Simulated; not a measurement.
The system is B2W.

```
CELL_PARAMETERS angstrom
3.02000 0.00000 0.00000
-1.51000 2.61540 0.00000
0.00000 0.00000 3.05000
ATOMIC_POSITIONS crystal
W 0.00000 0.00000 0.00000
B 0.66667 0.33333 0.50000
B 0.33333 0.66667 0.50000
```

Base run:

- Program: an electronic-structure code
- Functional: r2SCAN
- Potentials or basis: built-in PAW
- Cutoff: 500 eV (not typed: the program's choice for these potentials)
- k mesh: 10 × 10 × 9
- Occupations: fermi-dirac, width 0.05 eV
- Spin: no spin polarisation

Its results: band gap on the k mesh none (metal or under the smearing width); pressure 32.7 GPa.

Problem. The run is repeated on the same cell with these changes: functional from r2SCAN to LDA; cutoff from 500 eV (not typed: the program's choice for these potentials) to 420 eV (not typed: the program's choice for these potentials). What comes out?

Solution. Band gap on the k mesh none (metal or under the smearing width); pressure 22.3 GPa.

Caveats: spin-orbit coupling is left out, which moves the levels of the heavy elements; the PAW data sets come from PBE, with cores solved anew for the run's functional, which leaves a small shift of forces and pressure; the pressure on the cell as given is tens of GPa (some runs).

Wall-clock times with 3 atoms in the input: LDA band structure, 2.2 s; r2SCAN band structure, 3.4 s. They ran on 2 threads of Arm Neoverse V1. Launch command: `dft run input.yaml --threads 2 --pin off --max-ram 5632MiB --backend cpu --events-out ev --progress --plain --runs-dir out`. Each time covers all that its run computed. The hosts were shared, and the program was a development build.
